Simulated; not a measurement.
# SiO2 (Cristobalite) (P4_12_12): notebook, part 2 of 2

## (3) Relaxation of cell and atoms, r2SCAN+D3(BJ)

File input.yaml:

```yaml
crystal:
  lattice:
    - [4.982, 0.0, 0.0]
    - [0.0, 4.982, 0.0]
    - [0.0, 0.0, 6.963]
  atoms:
    - { symbol: Si, position: [0.79897, 0.20103, 0.75] }
    - { symbol: Si, position: [0.70103, 0.70103, 0.5] }
    - { symbol: Si, position: [0.20103, 0.79897, 0.25] }
    - { symbol: Si, position: [0.29897, 0.29897, 0.0] }
    - { symbol: O, position: [0.10347, 0.23989, 0.82187] }
    - { symbol: O, position: [0.26011, 0.60347, 0.07187] }
    - { symbol: O, position: [0.89653, 0.76011, 0.32187] }
    - { symbol: O, position: [0.73989, 0.39653, 0.57187] }
    - { symbol: O, position: [0.60347, 0.26011, 0.92813] }
    - { symbol: O, position: [0.76011, 0.89653, 0.67813] }
    - { symbol: O, position: [0.39653, 0.73989, 0.42813] }
    - { symbol: O, position: [0.23989, 0.10347, 0.17813] }
hamiltonian:
  xc: r2scan
  pseudopotentials: { kind: paw }
  dispersion: d3bj
kpoints:
  mp_grid: { grid: [6, 6, 4] }
scf:
  occupations: { method: fermi_dirac, width: 0.05 }
output:
  forces: true
  stress: true
  eigenvalues: true
relax:
  f_tol: 0.01
  max_steps: 40
  cell: { stress_tol: 0.05 }
```

Potentials or basis: built-in PAW.

The run is started by

```
$ dft run input.yaml --threads 4 --pin off --max-ram 11264MiB --backend cpu --events-out ev --progress --plain --runs-dir out
```

The program printed:

```text
Warning: the engine holds no damping parameters fitted to this dispersion correction and functional, so the run takes those fitted to r2scan beside the three-body term, which d3bj leaves out (hamiltonian.dispersion, under Limitations)
Warning: RAYON_NUM_THREADS=4 ignored (pool sized by the plan → 4); use --threads N
Engine: dft, aarch64-unknown-linux-gnu
Pseudopotentials: kind: paw
Pseudopotential: Si, paw, valence charge 4, recommended cutoff 500 eV (meta_gga), Si.paw
Pseudopotential: O, paw, valence charge 6, recommended cutoff 500 eV (meta_gga), O.paw
Functional definition: r2SCAN
  parameter k0 = 0.174
  parameter k1 = 0.065
  parameter a1 = 4.9479
  exchange = r2scan_x(k0 = k0, k1 = k1, a1 = a1)
  correlation = r2scan_c
Crystal: 12 atoms, lattice volume = 172.824 Å³
Basis set: ecut = 500 eV, 4373 PW (Γ), exchange–correlation on 160×160×216 points (64 copies of the dense FFT grid, shifted against one another)
Bands: 44, of which v1, the nominal top of the filled ones, is band 32 counted from 1 (31 counted from 0)
Symmetry: 8 space group operations
Space group: P41212 (ITA 92), of the structure as read, at distance tolerance 5.6e-5 Å
k-points: 30 of 144 (time reversal used)
Non-local potential: Si, projectors of the file, l = 0: 2, l = 1: 2, l = 2: 2
Non-local potential: O, projectors of the file, l = 0: 2, l = 1: 2, l = 2: 1
PAW form: soft (Blöchl's): semilocal exchange-correlation on the pseudo side does not see the compensation charge
PAW frozen core: Si, regenerated for the run's functional (the file was generated under x = pbe(κ = 0.804, μ = 0.2195149727645171), c = pbe(β = 0.06672455060314922))
PAW frozen core: O, regenerated for the run's functional (the file was generated under x = pbe(κ = 0.804, μ = 0.2195149727645171), c = pbe(β = 0.06672455060314922))
PAW one-centre angular grid: Si, 302 points (default); XC on 160 Gauss nodes
PAW one-centre angular grid: O, 302 points (default); XC on 160 Gauss nodes
Initial density: superposition of atomic densities (neutral atoms: chi_scale 0, normalization atom), corrected by the library's trained network
Initial wavefunctions: pseudopotential atomic-orbital guess
Functional: x = r2scan, c = r2scan; τ floored in thin density (d = 2e-4 eV/Å³)
SCF iter   1: F=—  HF=-7120.674974 eV  |F-HF|=—  |Δ(HF+E_count)|=         —  Δρ=6.86e-3  dr2=7.97e-2  dr2_τ=1.09e0  ethr=1.77e-3  ⟨swp⟩=6.9  Hψ=7026  notcnv=0  defer=48
preconditioner: auto → Resta (q_TF=auto, 2.312 Å⁻¹)  ε∞=2.6  [insulator: Δε(μ)=6.419 eV  Ē_g=18.001 eV  σ=0.050 eV  W_gap=1.00  n_scr=36 (ndim 8)  ℏωp=22.6 eV  f_vac=0.232  D(μ)=0.00/eV (n_scr^D=0)  ε∞_Penn≈2.6]
SCF iter   2: F=—  HF=-7121.016171 eV  |F-HF|=—  |Δ(HF+E_count)|=   3.41e-1  Δρ=4.45e-3  dr2=2.24e-2  dr2_τ=1.79e-3  ethr=1.25e-4  ⟨swp⟩=3.2  Hψ=2911  notcnv=0  defer=161
SCF iter   3: F=—  HF=-7121.013526 eV  |F-HF|=—  |Δ(HF+E_count)|=   2.64e-3  Δρ=5.28e-4  dr2=4.13e-4  dr2_τ=1.86e-4  ethr=3.50e-5  ⟨swp⟩=2.0  Hψ=2071  notcnv=0  defer=161
SCF iter   4: F=—  HF=-7121.013593 eV  |F-HF|=—  |Δ(HF+E_count)|=   6.69e-5  Δρ=1.62e-4  dr2=1.99e-5  dr2_τ=2.68e-6  ethr=6.45e-7  ⟨swp⟩=2.2  Hψ=2019  notcnv=0  defer=161
SCF iter   5: F=—  HF=-7121.013594 eV  |F-HF|=—  |Δ(HF+E_count)|=   1.04e-6  Δρ=6.17e-5  dr2=6.52e-6  dr2_τ=2.59e-7  ethr=3.11e-8  ⟨swp⟩=2.0  Hψ=2119  notcnv=0  defer=161
SCF iter   6: F=—  HF=-7121.013594 eV  |F-HF|=—  |Δ(HF+E_count)|=   1.73e-7  Δρ=1.69e-5  dr2=5.50e-7  dr2_τ=8.83e-9  ethr=1.02e-8  ⟨swp⟩=3.0  Hψ=2342  notcnv=0  defer=161
SCF iter   7: F=-7121.013594 eV  HF=-7121.013594 eV  |F-HF|=4.57e-9  |Δ(HF+E_count)|=   1.01e-7  Δρ=2.63e-6  dr2=1.36e-8  dr2_τ=4.72e-10  ethr=1.56e-10  ⟨swp⟩=12.9  Hψ=6824  notcnv=0
SCF 1 converged in 7 iterations: F = -7121.013594 eV  dr2 = 1.36e-8
relax step   1: F+E_penalty+E_count = -7121.01359445 eV  Δ(F+E_penalty+E_count) = +0.000e0 eV  max|allowed force component| = 1.720e-1 eV/Å  Δτ_max = 0.0000 Å  P = +1.004 GPa  Ω = 172.824 Å³  (7 SCF iters, dr2 threshold 1.00e-7 eV, accepted)
[... 89 lines left out ...]
  E_hartree    = 1565.596973
  E_xc         = -800.773572
  E_vxc        = -1060.169383  (∫ρ·V_xc dr)
  E_paw        = -3367.457720  (= ΣΔE_a)
  E_vpaw       = -318.021553  (= ΣTr[D̂ρ^β])
  E_aug_tail   = 0.008219  (compensation charges beyond the density's cutoff)
  E_vtau       = 66.840594  (kinetic-family band-sum trace: ∫τ·v_τ [+ j·A + Jᵃ·Aᵃ] dr)
  E_ewald      = -2325.389787
  E_disp       = -0.767311  (pairwise vdW)
  E_core_change = -0.561259  (= ΣΔE_core)
  E_smearing   = -0.000000  (= −TS)
  E_closure    = 0.000000  (closes the sum)
  Σ components = -7121.051779   (vs F -7121.051779, Δ=0.00e0)
--- Forces (eV/Å), atoms counted from 1 ---
  atom   1  Si    -0.00001162     0.00001162    -0.00000000
  atom   2  Si     0.00001162     0.00001162     0.00000000
  atom   3  Si     0.00001162    -0.00001162    -0.00000000
  atom   4  Si    -0.00001162    -0.00001162     0.00000000
  atom   5  O      0.00011413     0.00004028    -0.00062765
  atom   6  O     -0.00004028     0.00011413    -0.00062765
  atom   7  O     -0.00011413    -0.00004028    -0.00062765
  atom   8  O      0.00004028    -0.00011413    -0.00062765
  atom   9  O      0.00011413    -0.00004028     0.00062765
  atom  10  O     -0.00004028    -0.00011413     0.00062765
  atom  11  O     -0.00011413     0.00004028     0.00062765
  atom  12  O      0.00004028     0.00011413     0.00062765
  max |Σ_I F_I| component: 1.27e-17 eV/Å
--- Stress (GPa, compression-positive) ---
        0.019232      -0.000000       0.000000
       -0.000000       0.019232       0.000000
        0.000000       0.000000       0.032953
  P = ⅓ Tr σ = 0.0238 GPa (0.238 kbar)
--- Band table (eV; the first three rows and the last of 30) ---
  k-point 0: bands = ["-19.0937", "-18.1652", "-18.1652", "-17.0267", "-16.9626", "-16.9581", "-16.9576", "-16.9576", "-8.0310", "-5.9649", "-5.9649", "-4.4801", "-4.3200", "-4.3200", "-3.8025", "-3.6241", "-1.7341", "-1.6756", "-1.6756", "-1.0517", "-0.8830", "-0.5730", "-0.3284", "-0.3233", "-0.3233", "-0.0461", "0.0663", "0.0663", "0.6479", "0.9836", "0.9836", "1.3706", "7.8187", "11.0964", "11.0964", "11.7518", "11.7518", "11.9549", "12.7705", "13.2044", "13.5485", "13.5485", "14.0465", "14.2726"]
  k-point 1: bands = ["-19.0274", "-18.5371", "-17.7647", "-17.1260", "-16.9612", "-16.9591", "-16.9587", "-16.9567", "-7.8592", "-6.7099", "-5.2919", "-4.5598", "-4.3065", "-4.1914", "-3.9210", "-3.7251", "-1.6602", "-1.6411", "-1.5430", "-1.0182", "-0.8254", "-0.5516", "-0.4898", "-0.4564", "-0.3549", "-0.2511", "0.0994", "0.4892", "0.6835", "0.7582", "0.9793", "1.2580", "8.2023", "10.3563", "11.3274", "11.8087", "11.9326", "12.2251", "12.4443", "13.4295", "13.4978", "13.6390", "13.6569", "14.0922"]
  k-point 2: bands = ["-18.8353", "-18.8353", "-17.3945", "-17.3945", "-16.9595", "-16.9595", "-16.9583", "-16.9583", "-7.3848", "-7.3848", "-4.8149", "-4.8149", "-4.1481", "-4.1481", "-3.9617", "-3.9617", "-1.5934", "-1.5934", "-1.2168", "-1.2168", "-0.6994", "-0.6994", "-0.4652", "-0.4652", "-0.4501", "-0.4501", "0.4005", "0.4005", "0.7636", "0.7636", "0.9838", "0.9838", "9.1786", "9.1786", "11.6443", "11.6443", "12.2504", "12.2504", "12.9668", "12.9668", "13.2384", "13.2384", "13.9209", "13.9209"]
  k-point 29: bands = ["-18.1193", "-18.1193", "-18.1193", "-18.1193", "-17.0459", "-17.0459", "-17.0459", "-17.0459", "-6.0275", "-6.0275", "-6.0275", "-6.0275", "-3.6391", "-3.6391", "-3.6391", "-3.6391", "-1.6797", "-1.6797", "-1.6797", "-1.6797", "-0.9286", "-0.9286", "-0.9286", "-0.9286", "0.0204", "0.0204", "0.0204", "0.0204", "0.8072", "0.8072", "0.8072", "0.8072", "11.4502", "11.4502", "11.4502", "11.4502", "12.1255", "12.1255", "12.1255", "12.1255", "12.7842", "12.7842", "12.7842", "12.7842"]
--- Relaxed structure (6 steps of the walk, 6 accepted, 1 SCFs on fresh bases) ---
  F+E_penalty+E_count = -7121.05177936 eV   max|allowed force component| = 6.276e-4 eV/Å   (the final SCF, on the basis selected at the relaxed cell)
  cell:  # Å, volume = 163.2388 Å³
    - [4.909916291815047, -6.4596283124011e-34, 5.806735104637017e-18]
    - [-6.4596283124011e-34, 4.909916291815047, 6.027588480324923e-34]
    - [8.115675739379274e-18, 8.424385251976325e-34, 6.771348425385918]
  atoms:
    - { symbol: Si, position: [0.8101770320087727, 0.18982296799122717, 0.7500000000000001] }
    - { symbol: Si, position: [0.6898229679912272, 0.6898229679912272, 0.5] }
    - { symbol: Si, position: [0.18982296799122717, 0.8101770320087727, 0.25] }
    - { symbol: Si, position: [0.3101770320087728, 0.3101770320087728, -4.089997844703216e-20] }
    - { symbol: O, position: [0.12429292248029203, 0.23495966388816733, 0.8111599482287493] }
    - { symbol: O, position: [0.2650403361118327, 0.624292922480292, 0.06115994822874921] }
    - { symbol: O, position: [0.8757070775197081, 0.7650403361118328, 0.31115994822874915] }
    - { symbol: O, position: [0.7349596638881674, 0.37570707751970805, 0.5611599482287493] }
    - { symbol: O, position: [0.624292922480292, 0.2650403361118327, 0.938840051771251] }
    - { symbol: O, position: [0.7650403361118328, 0.8757070775197081, 0.6888400517712508] }
    - { symbol: O, position: [0.37570707751970805, 0.7349596638881674, 0.4388400517712509] }
    - { symbol: O, position: [0.23495966388816733, 0.124292922480292, 0.1888400517712508] }
```

Run time: 91 s. Hardware: 4 threads of Arm Neoverse V1, shared host; peak memory 0.87 GiB.

Results:

```yaml
Free_energy: -7121.0518 eV
Relaxed_volume: 13.60 Å³/atom
Relaxed_cell: a = 4.910 Å, b = 4.910 Å, c = 6.771 Å, α = 90.00°, β = 90.00°, γ = 90.00°
Space_group_after_relaxing_to_0.05_Å: P4_12_12 (No. 92)
Energy_gained_by_relaxing: 3.2 meV/atom
Ionic_steps: 7
Pressure_after_relaxing: 0.0 GPa
Band_gap_on_the_k_mesh: 6.45 eV, direct
```

Step by step:
```csv
step,energy change (eV),largest force (eV/Å),volume (Å³)
1,0.0000,0.1841,172.82
2,-0.0061,0.1435,172.77
3,-0.0203,0.1193,171.02
4,-0.0404,0.0374,165.15
5,-0.0422,0.0351,163.45
6,-0.0425,0.0005,163.24
7,-0.0382,0.0006,163.24
```

Final structure:
```
Si O
1.0
     4.90992    0.00000    0.00000
     0.00000    4.90992    0.00000
     0.00000    0.00000    6.77135
Si O
4 8
Cartesian
  3.9779 0.9320 5.0785
  3.3870 3.3870 3.3857
  0.9320 3.9779 1.6928
  1.5229 1.5229 0.0000
  0.6103 1.1536 5.4926
  1.3013 3.0652 0.4141
  4.2996 3.7563 2.1070
  3.6086 1.8447 3.7998
  3.0652 1.3013 6.3572
  3.7563 4.2996 4.6644
  1.8447 3.6086 2.9715
  1.1536 0.6103 1.2787
```

Levels at points of the mesh, in eV from the valence-band top:
```tsv
k point	band 30	band 31	band 32	band 33	band 34	band 35
(0.00, 0.00, 0.00)	-0.39	-0.39	0.00	6.45	9.73	9.73
(0.00, 0.00, -0.50)	-0.61	-0.39	-0.39	7.81	7.81	10.27
(0.00, -0.50, 0.00)	-0.68	-0.52	-0.52	8.62	8.62	10.11
(0.00, -0.50, -0.50)	-0.92	-0.21	-0.21	9.06	9.06	9.88
(-0.50, -0.50, 0.00)	-0.59	-0.52	-0.52	9.57	9.57	9.72
(-0.50, -0.50, -0.50)	-0.56	-0.56	-0.56	10.08	10.08	10.08
```

Caveat: the plane-wave basis is chosen anew once the cell has moved, so the energies of steps on either side of that aren't comparable; the PAW data sets come from PBE, with cores solved anew for the run's functional, which leaves a small shift of forces and pressure; the dispersion damping was fitted for another functional or another form of the correction. r2SCAN opens gaps a little over a GGA but as a rule still falls short of measured ones.

## (4) Single point, PBE

Edit input.yaml of step 3 so:

```diff
@@ -19,5 +19,4 @@
 hamiltonian:
-  xc: r2scan
+  xc: pbe
   pseudopotentials: { kind: paw }
-  dispersion: d3bj
 kpoints:
@@ -26,2 +25,4 @@
   occupations: { method: fermi_dirac, width: 0.05 }
+basis:
+  ecutwfc: "350 eV"
 output:
@@ -30,5 +31 @@
   eigenvalues: true
-relax:
-  f_tol: 0.01
-  max_steps: 40
-  cell: { stress_tol: 0.05 }
```

The run is started by

```
$ dft run input.yaml --threads 4 --pin off --max-ram 11264MiB --backend cpu --events-out ev --progress --plain --runs-dir out
```

Run time: 4.7 s. Hardware: 4 threads of Arm Neoverse V1, shared host; peak memory 0.44 GiB.

The run converged. Its results:

| Quantity | Value |
| --- | --- |
| Free energy | -7095.5479 eV |
| Pressure | 6.2 GPa |
| Largest force | 0.406 eV/Å |
| Band gap on the k mesh | 5.74 eV, direct |

Forces in eV/Å, atoms in the order of the input:
```
Si   0.099 -0.099  0.000
Si  -0.099 -0.099  0.000
Si  -0.099  0.099  0.000
Si   0.099  0.099  0.000
O    0.090 -0.078 -0.388
O    0.078  0.090 -0.388
O   -0.090  0.078 -0.388
O   -0.078 -0.090 -0.388
O    0.090  0.078  0.388
O    0.078 -0.090  0.388
O   -0.090 -0.078  0.388
O   -0.078  0.090  0.388
```

Stress tensor (GPa, compression positive):
```
5.97 0.00 0.00
0.00 5.97 0.00
0.00 0.00 6.67
```

Levels at points of the mesh, in eV from the valence-band top:
| k point | band 28 | band 29 | band 30 | band 31 | band 32 | band 33 | band 34 | band 35 | band 36 | band 37 |
| --- | --- | --- | --- | --- | --- | --- | --- | --- | --- | --- |
| (0.00, 0.00, 0.00) | -1.21 | -0.67 | -0.27 | -0.27 | 0.00 | 5.74 | 8.87 | 8.87 | 9.28 | 9.28 |
| (0.00, 0.00, -0.50) | -0.80 | -0.52 | -0.52 | -0.40 | -0.40 | 6.98 | 6.98 | 9.52 | 9.52 | 9.69 |
| (0.00, -0.50, 0.00) | -1.03 | -0.65 | -0.65 | -0.48 | -0.48 | 7.79 | 7.79 | 9.33 | 9.33 | 9.81 |
| (0.00, -0.50, -0.50) | -1.00 | -0.94 | -0.94 | -0.17 | -0.17 | 8.12 | 8.12 | 8.96 | 8.96 | 9.33 |
| (-0.50, -0.50, 0.00) | -1.35 | -0.60 | -0.60 | -0.56 | -0.56 | 8.76 | 8.76 | 8.90 | 8.90 | 9.91 |
| (-0.50, -0.50, -0.50) | -1.36 | -0.64 | -0.64 | -0.64 | -0.64 | 9.28 | 9.28 | 9.28 | 9.28 | 9.87 |

Caveat: the pressure holds a Pulay correction of +5.6 GPa for the finite cutoff; the cell was measured hot, at 340 K; the cutoff lies under the one recommended for these potentials.

## (5) Single point, PBE

Edit input.yaml of step 4 so:

```diff
@@ -22,7 +22,5 @@
 kpoints:
-  mp_grid: { grid: [6, 6, 4] }
+  mp_grid: { grid: [4, 4, 3] }
 scf:
   occupations: { method: fermi_dirac, width: 0.05 }
-basis:
-  ecutwfc: "350 eV"
 output:
@@ -31 +29,5 @@
   eigenvalues: true
+  write_density: true
+  write_potential: true
+  elf: true
+  volumetric_format: npy
```

The run is started by

```
$ dft run input.yaml --threads 4 --pin off --max-ram 11264MiB --backend cpu --events-out ev --progress --plain --runs-dir out
```

Run time: 3.5 s. Hardware: 4 threads of Arm Neoverse V1, shared host; peak memory 0.46 GiB.

It converged, with:

```yaml
Free_energy: -7096.2501 eV
Pressure: 6.3 GPa
Largest_force: 0.409 eV/Å
Band_gap_on_the_k_mesh: 5.76 eV, direct
```

Forces in eV/Å, atoms in the order of the input:
```
Si   0.100 -0.100  0.000
Si  -0.100 -0.100  0.000
Si  -0.100  0.100  0.000
Si   0.100  0.100  0.000
O    0.094 -0.079 -0.390
O    0.079  0.094 -0.390
O   -0.094  0.079 -0.390
O   -0.079 -0.094 -0.390
O    0.094  0.079  0.390
O    0.079 -0.094  0.390
O   -0.094 -0.079  0.390
O   -0.079  0.094  0.390
```

Stress tensor (GPa, compression positive):
```
6.08 0.00 0.00
0.00 6.08 0.00
0.00 0.00 6.73
```

Levels at points of the mesh, in eV from the valence-band top:
```
             k point  band 29  band 30  band 31  band 32  band 33  band 34  band 35  band 36
  (0.00, 0.00, 0.00)    -0.66    -0.27    -0.27     0.00     5.76     8.88     8.88     9.29
 (0.00, -0.50, 0.00)    -0.65    -0.65    -0.47    -0.47     7.80     7.80     9.33     9.33
(-0.50, -0.50, 0.00)    -0.60    -0.60    -0.55    -0.55     8.78     8.78     8.91     8.91
```

Caveat: odd divisions of the mesh miss points on the zone boundary, where band edges often lie, so the gap on the mesh can be too wide; the pressure holds a Pulay correction of +0.5 GPa for the finite cutoff; the cell was measured hot, at 340 K.

## (6) The runs side by side

| task | level | cell | k mesh | cutoff (eV) | gap on the mesh (eV) | pressure (GPa) | relaxed volume (Å³/atom) | largest force (eV/Å) |
| --- | --- | --- | --- | --- | --- | --- | --- | --- |
| relaxation of cell and atoms | RPBE | relaxed | 6 × 6 × 4 | 420 | 5.56 | 0.0 | 15.78 | - |
| relaxation of cell and atoms | r2SCAN+D3(BJ) | relaxed | 6 × 6 × 4 | 500 | 6.45 | 0.0 | 13.60 | - |
| single point | PBE | as given | 6 × 6 × 4 | 350 | 5.74 | 6.2 | - | 0.41 |
| single point | PBE | as given | 4 × 4 × 3 | 420 | 5.76 | 6.3 | - | 0.41 |

Alike in all rows: potentials or basis built-in PAW; no spin polarisation; smearing fermi-dirac 0.05 eV.

Caveats: the plane-wave basis is chosen anew once the cell has moved, so the energies of steps on either side of that aren't comparable (some runs); the PAW data sets come from PBE, with cores solved anew for the run's functional, which leaves a small shift of forces and pressure (some runs); the cell was measured hot, at 340 K (some runs); the dispersion damping was fitted for another functional or another form of the correction (some runs); the pressure holds a Pulay correction of +5.6 GPa for the finite cutoff (some runs); the cutoff lies under the one recommended for these potentials (some runs); odd divisions of the mesh miss points on the zone boundary, where band edges often lie, so the gap on the mesh can be too wide (some runs).

Absolute energies hang on the potentials; compare differences alone.
